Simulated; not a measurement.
Sc₂CCl₂ (P-3m1) from a database of computed structures, relaxed with r2SCAN+rVV10, was run under altered settings. All numbers are computed, without spin polarisation but where a row says otherwise.

```xyz
5
Lattice="3.4272 0.0000 0.0000 -1.7136 2.9680 0.0000 0.0000 0.0000 8.8646" Properties=species:S:1:pos:R:3 pbc="T T T"
Sc    1.7136    0.9893    5.6600
Sc    0.0000    1.9787    3.2046
C     0.0000    0.0000    4.4323
Cl    1.7136    0.9893    1.5436
Cl    0.0000    1.9787    7.3211
```

The base run's other keys:
```yaml
kpoints:
  mp_grid: { grid: [6, 6, 2] }
hamiltonian:
  xc: pbe
scf:
  occupations: { method: fixed }
  n_extra_bands: 5
```

It takes 7 iterations with 1757 plane waves at 420 eV and 14 k points, and leaves a mean stress of +1.80 GPa. The gap over this mesh is 0.812 eV. It ran on 4 threads of Intel(R) Xeon(R) 6975P-C (Granite Rapids), with other jobs on the host.

Outcomes, with energy and stress as changes against the base:
```
                                               setting            outcome  ΔF (meV/atom)  Δ mean stress (GPa)  gap on the mesh (eV)  iterations  wall time
                          hamiltonian.dispersion: d3bj          converged           -294                -2.67                 0.812           7     0.46 s
                                hamiltonian.xc: pbesol          converged              –                -3.48                 0.743           7     0.43 s
                    kpoints.mp_grid.shift: [0, 0, 0.5]          converged            0.0                 0.00                 0.870           7     0.36 s
                      scf.occupations: fermi_dirac 0.2          converged           -2.9                -0.01                 0.827           7     0.43 s
                      scf.mixing.preconditioner: resta          converged            0.0                 0.00                 0.812           7     0.42 s
                           scf.eigensolver.kind: dense          converged            0.0                 0.00                 0.812           7       45 s
                                        accuracy: high          converged            0.0                 0.00                 0.812          10     0.53 s
                       scf.occupations: gaussian 0.001          converged            0.0                 0.00                 0.812           7     0.48 s
hamiltonian.pseudopotentials: nc (cutoff then 1116 eV)  converged, warned              –                +0.02                 0.812          11      1.6 s
                                    basis.ecutwfc: 300  converged, warned            +38                +0.12                 0.815           7      0.4 s
                       kpoints.mp_grid.grid: [4, 4, 4]          converged           +9.9                +0.23                 0.798           7     0.48 s
                                       scf.max_iter: 3      not converged              –                    –                     –           3     0.35 s
```
A dash marks a value that wasn't obtained or can't be compared. Stress is positive in compression. The base took 0.53 s.

- hamiltonian.dispersion: d3bj. The free energy moves by -294 meV an atom, the mean stress by -2.67 GPa and the gap on the mesh by 0.000 eV (to 0.812). A pairwise correction adds to energy, forces and stress and leaves the bands alone.
- hamiltonian.xc: pbesol. The mean stress moves by -3.48 GPa and the gap on the mesh by -0.069 eV (to 0.743). It's another functional on the same cell, so totals aren't comparable.
- hamiltonian.pseudopotentials: nc. Another set of potentials replaces the default one; the cutoff becomes 1116 eV and the cell holds 40 electrons (base 40). Stress and gap stay as in the base. Totals and absolute levels hang on the potentials; gap and stress can be compared. Warned: metallic iterate.
- basis.ecutwfc: 300. 1069 plane waves in place of 1757. The free energy moves by +38 meV an atom, the mean stress by +0.12 GPa and the gap on the mesh by +0.003 eV (to 0.815). The basis is too small: these are errors of the cutoff. Warned: cutoff below recommended.
- kpoints.mp_grid.grid: [4, 4, 4]. The free energy moves by +9.9 meV an atom, the mean stress by +0.23 GPa and the gap on the mesh by -0.014 eV (to 0.798). The mesh is too coarse.
- scf.max_iter: 3. The calculation stopped without meeting its thresholds. It stopped after 3 iterations; the base needs 7. Nothing that it printed is a property of the solid. Error: did not converge after 3 iterations: dr2 = 8.41e-4 (threshold 1.00e-7), under the density mixer `msr1`, which `scf.mixing.algorithm: auto` chose by the deck's other keys (type `scf.mixing.algorithm: msr1` to keep it) […]

Within 1 meV an atom, 0.1 GPa and 0.005 eV of the base stay: scf.mixing.preconditioner: resta; scf.eigensolver.kind: dense; accuracy: high; scf.occupations: gaussian 0.001.
